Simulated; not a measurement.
## SrIr2 (Fd-3m): electronic heat capacity and spin susceptibility from the density of states

The calculation used an electronic-structure code, DFT PBEsol, scalar-relativistic, plane waves, PAW.

Cutoff 420 eV; k points 8×8×8 on the computed 6-atom cell (Γ-centred); Gaussian smearing, width 0.10 eV; no spin polarisation.

Relaxed cell: Fd-3m, a = 7.639 Å, b = 7.639 Å, c = 7.639 Å, α = 90.00°, β = 90.00°, γ = 90.00°, 6 atoms in the primitive cell. Whether it is the stable form of this composition wasn't checked.

The density of states at the Fermi level is 7.149 states/eV in the cell of 6 atoms (2 formula units; both spins, tetrahedra on a 12×12×12 mesh). Averaged over bins of 0.1 eV the density runs from 3.5 to 8.0 states/eV within 0.2 eV of the Fermi level, so the figure hangs on the exact place of that level.

Question: What Sommerfeld coefficient and Pauli susceptibility does this give?

Answer: Per formula unit N(E_F) = 3.575 states/eV. γ = (π²/3) k_B² N(E_F) N_A = 2.357 mJ/(mol K²) per state/eV, so γ = 8.4 mJ/(mol K²), a mole of formula units. χ_P = μ_B² N(E_F) N_A = 3.23×10⁻⁵ emu/mol per state/eV gives 11.6×10⁻⁵ emu/mol. This is the bare band result: a measured γ of the same phase is as a rule larger by a factor 1 + λ from phonons and spin fluctuations, the spin part of χ is larger by the Stoner factor, and a measured χ also holds orbital and core terms. N(E_F) at one energy is sensitive to the mesh where the density of states has sharp peaks.

Spin-orbit coupling is left out, which matters for the bands of heavy elements.

Time and hardware: a run of the PBEsol single point behind this (6 atoms in its input) took 64 s of wall time on one thread of Arm Neoverse V2, with a peak memory of 0.55 GiB. The command was `dft run input.yaml --threads 1 --pin off --max-ram 2560MiB --backend cpu --events-out ev --progress --plain --runs-dir out`. The host was shared, so the time is rough. The program was a development build.
